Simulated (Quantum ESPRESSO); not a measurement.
# RbBr (Fm-3m) in Quantum ESPRESSO: notebook

One crystal, RbBr, is run at these levels: PBEsol, PBE, PBE0-EpsX, LDA; tasks: phonons, single point.

All numbers are computed with Quantum ESPRESSO 7.5; they aren't measurements. Logs are shortened: lines on timing, memory, paths and dates and some standing lists are left out, and cuts for length are marked.

## (1) The structure

Symmetry: Fm-3m, No. 225, cubic system. The conventional cell has a = 6.854 Å, b = 6.854 Å, c = 6.854 Å, α = 90.00°, β = 90.00°, γ = 90.00°. Around Rb (site symmetry m-3m) lie 6 Br at 3.43 Å. Br (site symmetry m-3m) is surrounded by 6 Rb at 3.43 Å.

## (2) Phonons, PBEsol

The input, pw.in:

```
&CONTROL
  calculation = 'scf'
  prefix = 'pwscf'
  outdir = './tmp'
  pseudo_dir = './pseudo'
  tprnfor = .true.
  tstress = .true.
  disk_io = 'low'
/
&SYSTEM
  ibrav = 0
  nat = 2
  ntyp = 2
  ecutwfc = 46
  nbnd = 14
  occupations = 'smearing'
  smearing = 'fd'
  degauss = 0.00367493
/
&ELECTRONS
  conv_thr = 4d-10
  electron_maxstep = 120
  mixing_beta = 0.5
/
ATOMIC_SPECIES
Rb    85.4678 Rb.upf
Br    79.9040 Br.upf
CELL_PARAMETERS angstrom
   0.0000000000    3.4270000000    3.4270000000
   3.4270000000    0.0000000000    3.4270000000
   3.4270000000    3.4270000000    0.0000000000
ATOMIC_POSITIONS crystal
Rb     0.0000000000    0.0000000000    0.0000000000
Br     0.5000000000    0.5000000000    0.5000000000
K_POINTS automatic
4 4 4 1 1 1
```

The input, relax.in:

```
&CONTROL
  calculation = 'vc-relax'
  prefix = 'pwscf'
  outdir = './tmp'
  pseudo_dir = './pseudo'
  tprnfor = .true.
  tstress = .true.
  disk_io = 'low'
  nstep = 40
  forc_conv_thr = 0.0001
  etot_conv_thr = 1d-06
/
&SYSTEM
  ibrav = 0
  nat = 2
  ntyp = 2
  ecutwfc = 46
  nbnd = 14
  occupations = 'smearing'
  smearing = 'fd'
  degauss = 0.00367493
/
&ELECTRONS
  conv_thr = 4d-10
  electron_maxstep = 120
  mixing_beta = 0.5
/
&IONS
  ion_dynamics = 'bfgs'
/
&CELL
  cell_dynamics = 'bfgs'
  press = 0
  press_conv_thr = 0.2
/
ATOMIC_SPECIES
Rb    85.4678 Rb.upf
Br    79.9040 Br.upf
CELL_PARAMETERS angstrom
   0.0000000000    3.4270000000    3.4270000000
   3.4270000000    0.0000000000    3.4270000000
   3.4270000000    3.4270000000    0.0000000000
ATOMIC_POSITIONS crystal
Rb     0.0000000000    0.0000000000    0.0000000000
Br     0.5000000000    0.5000000000    0.5000000000
K_POINTS automatic
4 4 4 1 1 1
```

The input, scf2.in:

```
&CONTROL
  calculation = 'scf'
  prefix = 'pwscf'
  outdir = './tmp'
  pseudo_dir = './pseudo'
  tprnfor = .true.
  tstress = .true.
  disk_io = 'low'
/
&SYSTEM
  ibrav = 0
  nat = 2
  ntyp = 2
  ecutwfc = 46
  nbnd = 14
  occupations = 'fixed'
/
&ELECTRONS
  conv_thr = 1d-13
  electron_maxstep = 120
  mixing_beta = 0.5
  startingpot = 'file'
  startingwfc = 'file'
/
ATOMIC_SPECIES
Rb    85.4678 Rb.upf
Br    79.9040 Br.upf
CELL_PARAMETERS angstrom
   0.0000000000    3.4213573211    3.4213573211
   3.4213573211    0.0000000000    3.4213573211
   3.4213573211    3.4213573211    0.0000000000
ATOMIC_POSITIONS crystal
Rb     0.0000000000    0.0000000000    0.0000000000
Br     0.5000000000    0.5000000000    0.5000000000
K_POINTS automatic
4 4 4 1 1 1
```

The input, ph.in:

```
phonons of RbBr
&INPUTPH
  prefix = 'pwscf'
  outdir = './tmp'
  tr2_ph = 1d-16
  fildyn = 'dyn'
  niter_ph = 60
  alpha_mix(1) = 0.7
  epsil = .true.
/
0.0000000000 0.0000000000 0.0000000000
```

The input, dynmat.in:

```
&INPUT
  fildyn = 'dyn'
  asr = 'crystal'
  lperm = .true.
  filout = 'dynmat.disp'
  fileig = 'dynmat.eig'
/
```

The input, dynmat_lo.in:

```
&INPUT
  fildyn = 'dyn'
  asr = 'crystal'
  filout = 'dynmat_lo.disp'
  fileig = 'dynmat_lo.eig'
  q(1) = 0
  q(2) = 0
  q(3) = 1
/
```

Potentials or basis: PseudoDojo 0.4.1 SR PBEsol standard.

Command:

```
$ OMP_NUM_THREADS=1 pw.x -in pw.in > pw.out
$ OMP_NUM_THREADS=1 pw.x -in relax.in > relax.out
$ OMP_NUM_THREADS=1 pw.x -in scf2.in > scf2.out
$ OMP_NUM_THREADS=1 ph.x -in ph.in > ph.out
$ OMP_NUM_THREADS=1 dynmat.x -in dynmat.in > dynmat.out
$ OMP_NUM_THREADS=1 dynmat.x -in dynmat_lo.in > dynmat_lo.out
```

pw.out:

```text
This program is part of the open-source Quantum ESPRESSO suite
     for quantum simulation of materials; please cite
[... 9 lines left out ...]
     --------------------
     sticks:   dense  smooth     PW     G-vecs:    dense   smooth      PW
     Sum        1069    1069    313                22995    22995    3695

     Using Slab Decomposition

     bravais-lattice index     =            0
     lattice parameter (alat)  =       9.1586  a.u.
     unit-cell volume          =     543.2114 (a.u.)^3
     number of atoms/cell      =            2
     number of atomic types    =            2
     number of electrons       =        16.00
     number of Kohn-Sham states=           14
     kinetic-energy cutoff     =      46.0000  Ry
     charge density cutoff     =     184.0000  Ry
     scf convergence threshold =      4.0E-10
     mixing beta               =       0.5000
     number of iterations used =            8  plain     mixing
     Exchange-correlation= PBESOL
                           (   1   4  10   8   0   0   0)

     celldm(1)=   9.158576  celldm(2)=   0.000000  celldm(3)=   0.000000
     celldm(4)=   0.000000  celldm(5)=   0.000000  celldm(6)=   0.000000

     crystal axes: (cart. coord. in units of alat)
               a(1) = (   0.000000   0.707107   0.707107 )
               a(2) = (   0.707107   0.000000   0.707107 )
               a(3) = (   0.707107   0.707107   0.000000 )

     reciprocal axes: (cart. coord. in units 2 pi/alat)
               b(1) = ( -0.707107  0.707107  0.707107 )
               b(2) = (  0.707107 -0.707107  0.707107 )
               b(3) = (  0.707107  0.707107 -0.707107 )

     PseudoPot. # 1 for Rb read from file:
     Rb.upf
     Pseudo is Norm-conserving + core correction, Zval =  9.0
     Generated using ONCVPSP code by D. R. Hamann
     Using radial grid of 2280 points,  6 beta functions with:
                l(1) =   0
                l(2) =   0
                l(3) =   1
                l(4) =   1
                l(5) =   2
                l(6) =   2

     PseudoPot. # 2 for Br read from file:
     Br.upf
     Pseudo is Norm-conserving + core correction, Zval =  7.0
     Generated using ONCVPSP code by D. R. Hamann
     Using radial grid of 1098 points,  6 beta functions with:
                l(1) =   0
                l(2) =   0
                l(3) =   1
                l(4) =   1
                l(5) =   2
                l(6) =   2

     atomic species   valence    mass     pseudopotential
     Rb                9.00    85.46780     Rb( 1.00)
     Br                7.00    79.90400     Br( 1.00)

     48 Sym. Ops., with inversion, found

   Cartesian axes

     site n.     atom                  positions (alat units)
         1        Rb     tau(   1) = (   0.0000000   0.0000000   0.0000000  )
         2        Br     tau(   2) = (   0.7071068   0.7071068   0.7071068  )

     number of k points=    10  Fermi-Dirac smearing, width (Ry)=  0.0037
                       cart. coord. in units 2pi/alat
        k(    1) = (   0.0883883   0.0883883   0.0883883), wk =   0.0625000
        k(    2) = (   0.2651650   0.2651650  -0.0883883), wk =   0.1875000
        k(    3) = (  -0.2651650  -0.2651650   0.4419417), wk =   0.1875000
        k(    4) = (  -0.0883883  -0.0883883   0.2651650), wk =   0.1875000
        k(    5) = (   0.4419417   0.0883883   0.0883883), wk =   0.1875000
        k(    6) = (  -0.0883883  -0.4419417   0.6187184), wk =   0.3750000
        k(    7) = (   0.0883883  -0.2651650   0.4419417), wk =   0.3750000
        k(    8) = (  -0.6187184   0.0883883   0.0883883), wk =   0.1875000
        k(    9) = (   0.2651650   0.2651650   0.2651650), wk =   0.0625000
        k(   10) = (  -0.2651650  -0.2651650   0.7954951), wk =   0.1875000

     Dense  grid:    22995 G-vectors     FFT dimensions: (  40,  40,  40)

     Initial potential from superposition of free atoms

     starting charge      15.9760, renormalised to      16.0000
     Starting wfcs are    9 randomized atomic wfcs +    5 random wfcs

     Self-consistent Calculation

     iteration #  1     ecut=    46.00 Ry     beta= 0.50
     Davidson diagonalization with overlap
     ethr =  1.00E-02,  avg # of iterations =  6.5

     Threshold (ethr) on eigenvalues was too large:
     Diagonalizing with lowered threshold

     Davidson diagonalization with overlap
     ethr =  3.01E-04,  avg # of iterations =  4.0

     total energy              =     -85.76592010 Ry
     estimated scf accuracy    <       0.04712365 Ry

     iteration #  2     ecut=    46.00 Ry     beta= 0.50
     Davidson diagonalization with overlap
     ethr =  2.95E-04,  avg # of iterations =  2.0

     total energy              =     -85.77579735 Ry
     estimated scf accuracy    <       0.00242704 Ry

     iteration #  3     ecut=    46.00 Ry     beta= 0.50
     Davidson diagonalization with overlap
     ethr =  1.52E-05,  avg # of iterations =  5.3

     total energy              =     -85.77625610 Ry
     estimated scf accuracy    <       0.00059568 Ry

     iteration #  4     ecut=    46.00 Ry     beta= 0.50
     Davidson diagonalization with overlap
     ethr =  3.72E-06,  avg # of iterations =  3.8

     total energy              =     -85.77632323 Ry
     estimated scf accuracy    <       0.00001424 Ry

     iteration #  5     ecut=    46.00 Ry     beta= 0.50
     Davidson diagonalization with overlap
     ethr =  8.90E-08,  avg # of iterations =  2.0

     total energy              =     -85.77632824 Ry
     estimated scf accuracy    <       0.00000222 Ry

     iteration #  6     ecut=    46.00 Ry     beta= 0.50
     Davidson diagonalization with overlap
     ethr =  1.38E-08,  avg # of iterations =  2.0

     total energy              =     -85.77632906 Ry
     estimated scf accuracy    <       0.00000043 Ry

     iteration #  7     ecut=    46.00 Ry     beta= 0.50
     Davidson diagonalization with overlap
     ethr =  2.72E-09,  avg # of iterations =  2.0

     total energy              =     -85.77632915 Ry
     estimated scf accuracy    <          4.6E-10 Ry

     iteration #  8     ecut=    46.00 Ry     beta= 0.50
     Davidson diagonalization with overlap
     ethr =  2.87E-12,  avg # of iterations =  4.6

     total energy              =     -85.77632916 Ry
     estimated scf accuracy    <          2.7E-09 Ry

     iteration #  9     ecut=    46.00 Ry     beta= 0.50
     Davidson diagonalization with overlap
     ethr =  2.87E-12,  avg # of iterations =  2.2

     End of self-consistent calculation

          k = 0.0884 0.0884 0.0884 (  2824 PWs)   bands (ev):

   -23.1898 -11.0332  -7.2726  -7.2726  -7.2648   0.9789   1.1135   1.1135
     5.7679   8.2739   8.5674   8.5674   9.5063   9.5063

          k = 0.2652 0.2652-0.0884 (  2861 PWs)   bands (ev):

   -23.1843 -11.0491  -7.3109  -7.2708  -7.2391   0.4473   0.8845   0.9821
     7.1401   8.1294   9.2510   9.8920  10.1488  10.8771

          k =-0.2652-0.2652 0.4419 (  2870 PWs)   bands (ev):

   -23.1812 -11.0550  -7.3020  -7.2892  -7.2484   0.2562   0.8042   0.8375
     7.8634   8.6050  10.2711  10.7218  10.7468  11.2460

          k =-0.0884-0.0884 0.2652 (  2861 PWs)   bands (ev):

   -23.1866 -11.0393  -7.2910  -7.2881  -7.2485   0.6284   1.0289   1.0601
     6.5071   7.7960   9.2261   9.3204   9.7396  10.3366

          k = 0.4419 0.0884 0.0884 (  2868 PWs)   bands (ev):

   -23.1823 -11.0209  -7.3248  -7.3173  -7.3052   0.5040   0.9636   1.0053
     7.2151   7.4546  10.1181  10.4832  10.6397  10.6939

          k =-0.0884-0.4419 0.6187 (  2866 PWs)   bands (ev):

   -23.1792 -11.0067  -7.4029  -7.3624  -7.2678   0.6049   0.7891   0.8792
     7.6399   8.6462   9.3853  10.0321  11.3312  11.5643

          k = 0.0884-0.2652 0.4419 (  2854 PWs)   bands (ev):

   -23.1813 -11.0359  -7.3417  -7.3076  -7.2569   0.4056   0.8298   0.9105
     7.7571   8.0706   9.9905  10.2583  10.6904  11.2210

          k =-0.6187 0.0884 0.0884 (  2859 PWs)   bands (ev):

   -23.1792 -10.9873  -7.4311  -7.3361  -7.3312   0.6595   0.9154   0.9793
     6.9183   8.2911   9.9756  10.4702  10.5952  11.7053

          k = 0.2652 0.2652 0.2652 (  2869 PWs)   bands (ev):

   -23.1830 -11.0627  -7.2782  -7.2782  -7.2330   0.2755   0.8577   0.8577
     7.5268   8.5057   9.9252   9.9252  10.9615  10.9615

          k =-0.2652-0.2652 0.7955 (  2861 PWs)   bands (ev):

   -23.1800 -11.0302  -7.3774  -7.2974  -7.2670   0.4195   0.8161   0.8351
     7.9643   8.6296   9.6786  10.2426  10.4965  11.9349

     the Fermi energy is     3.4037 ev

!    total energy              =     -85.77632916 Ry
     estimated scf accuracy    <          1.4E-11 Ry
     smearing contrib. (-TS)   =       0.00000000 Ry
     internal energy E=F+TS    =     -85.77632916 Ry

     The total energy is F=E-TS. E is the sum of the following terms:
     one-electron contribution =     -19.51412577 Ry
     hartree contribution      =      14.72652592 Ry
     xc contribution           =     -24.36982410 Ry
     ewald contribution        =     -56.61890520 Ry

     convergence has been achieved in   9 iterations

     Forces acting on atoms (cartesian axes, Ry/au):

     atom    1 type  1   force =    -0.00000000   -0.00000000    0.00000000
     atom    2 type  2   force =     0.00000000    0.00000000   -0.00000000

     Total force =     0.000000     Total SCF correction =     0.000000

     Computing stress (Cartesian axis) and pressure

          total   stress  (Ry/bohr**3)                   (kbar)     P=       -0.69
  -0.00000469   0.00000000  -0.00000000           -0.69        0.00       -0.00
   0.00000000  -0.00000469   0.00000000            0.00       -0.69        0.00
  -0.00000000  -0.00000000  -0.00000469           -0.00       -0.00       -0.69

=------------------------------------------------------------------------------=
   JOB DONE.
=------------------------------------------------------------------------------=
```

Run time: 2.3 min. Hardware: 1 thread of Arm Neoverse V1, shared host; peak memory 0.07 GiB.

What came out:

```
Free energy                                             : -1167.0465 eV
Relaxed volume                                          : 40.05 Å³/atom
Relaxed cell                                            : a = 4.839 Å, b = 4.839 Å, c = 4.839 Å, α = 60.00°, β = 60.00°, γ = 60.00°
Space group after relaxing (to 0.05 Å)                  : Fm-3m (No. 225)
Pressure after relaxing                                 : 0.0 GPa
Electronic dielectric tensor (diagonal)                 : 2.59
Born charges (mean of the diagonal)                     : Rb +1.16; Br -1.16 e
Highest phonon frequency at Γ, LO-TO splitting left out : 85 cm⁻¹
Static dielectric tensor (diagonal)                     : 5.33
```

Final structure:
```
Rb Br
1.0
     0.00000    3.42136    3.42136
     3.42136    0.00000    3.42136
     3.42136    3.42136    0.00000
Rb Br
1 1
Direct
  0.00000 0.00000 0.00000
  0.50000 0.50000 0.50000
```

Phonon frequencies in cm⁻¹ (negative: imaginary):
| q point | frequencies |
| --- | --- |
| (0.000, 0.000, 0.000) | -7 -7 -7 85 85 85 |

Electronic dielectric tensor:
```
2.59 0.00 0.00
0.00 2.59 0.00
0.00 0.00 2.59
```

Born effective charge tensors (e):
atom 1, Rb
```
1.16 0.00 0.00
0.00 1.16 0.00
0.00 0.00 1.16
```
atom 2, Br
```
-1.16  0.00  0.00
 0.00 -1.16  0.00
 0.00  0.00 -1.16
```

Optical modes at Γ, degenerate ones joined, polar ones without the macroscopic field:
```csv
cm⁻¹,components,symmetry,active in,"IR intensity, summed ((D/Å)²/amu)"
85,3,T1u,IR,2.24
```

Zone-centre frequencies without and with the macroscopic field along z (cm⁻¹):
|  | optical modes in rising order |
| --- | --- |
| without | 85 85 85 |
| with the field | 85 85 122 |

Static dielectric tensor, electrons and zone-centre modes:
```
5.33 0.00 0.00
0.00 5.33 0.00
0.00 0.00 5.33
```

(Continued in part 2 of 3.)
